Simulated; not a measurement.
EuAl4:

```
CELL_PARAMETERS angstrom
-2.16794 2.16794 5.59596
2.16794 -2.16794 5.59596
2.16794 2.16794 -5.59596
ATOMIC_POSITIONS crystal
Eu 0.00000 0.00000 0.00000
Al 0.38578 0.38578 0.00000
Al 0.61422 0.61422 0.00000
Al 0.25000 0.75000 0.50000
Al 0.75000 0.25000 0.50000
```

The cell is a database's computed one.

Base run:

- Program: an electronic-structure code
- Functional: PBE
- Potentials or basis: built-in PAW
- Cutoff: 420 eV (not typed: the program's choice for these potentials)
- k mesh: 7 × 7 × 7
- Occupations: fermi-dirac, width 0.05 eV
- Spin: collinear spin, ferromagnetic start
- Starting moments: [1.8, 0.0, 0.0, 0.0, 0.0] μB
- Fixed moment: 1.8 μB

Its results: pressure 3.6 GPa; site moments Eu +5.72; Al -0.32, -0.33 μB; largest force 0.346 eV/Å.

After a change of settings the same cell gave: pressure 0.3 GPa; site moments Eu +6.78; Al -0.01 μB; largest force 0.082 eV/Å. Which change was it?
A. fixed moment from 1.8 μB to 14 μB; moments at the start from [1.8, 0.0, 0.0, 0.0, 0.0] to [14.0, 0.0, 0.0, 0.0, 0.0]
B. fixed moment from 1.8 μB to 8.8 μB; moments at the start from [1.8, 0.0, 0.0, 0.0, 0.0] to [8.8, 0.0, 0.0, 0.0, 0.0]
C. fixed moment from 1.8 μB to 3.5 μB; moments at the start from [1.8, 0.0, 0.0, 0.0, 0.0] to [3.5, 0.0, 0.0, 0.0, 0.0]
D. fixed moment from 1.8 μB to 7 μB; moments at the start from [1.8, 0.0, 0.0, 0.0, 0.0] to [7.0, 0.0, 0.0, 0.0, 0.0]

D.

Caveats: the total moment is fixed, so each spin has its own Fermi level; the thresholds are loose for stress.

Time and hardware: 7 timed runs behind this (PBE single point; inputs of 5 atoms) took 8.2 to 24 s of wall time each (median 11 s), on 2 threads of Arm Neoverse V1. Launch command: `dft run input.yaml --threads 2 --pin off --max-ram 5632MiB --backend cpu --events-out ev --progress --plain --runs-dir out`. The hosts were shared, so the times are rough. The program was a development build.
